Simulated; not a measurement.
MnSe: equation of state with LDA

MnSe:

```xyz
2
Lattice="0.0000 2.9100 2.9100 2.9100 0.0000 2.9100 2.9100 2.9100 0.0000" Properties=species:S:1:pos:R:3 pbc="T T T"
Se    4.3650    4.3650    4.3650
Mn    0.0000    0.0000    0.0000
```

```
Program             : unnamed code
Task                : equation of state
Functional          : LDA
Potentials or basis : all-electron LAPW, scalar-relativistic
Basis error allowed : 0.001 eV/atom
k mesh              : 8 × 8 × 8
Occupations         : fermi-dirac, width 0.05 eV
Spin                : collinear spin, ferromagnetic start
Starting moments    : [0.0, 4.0] μB
```

- Equilibrium volume: 22.11 Å³/atom (rough: see the caveat)
- Bulk modulus: 24 GPa (rough)

Energy against volume, from the lowest point:
```tsv
volume (Å³/atom)	energy (meV/atom)
23.164	0.00
23.656	4.74
24.149	11.65
24.642	20.48
25.135	31.21
25.628	43.99
26.121	58.80
```

All runs of the series together: 2.5 min on 2 threads of Arm Neoverse V1 (shared host).

Caveat: the fit is doubtful: noisy points or a state that changes with volume; the minimum lies near or beyond the end of the volumes run.
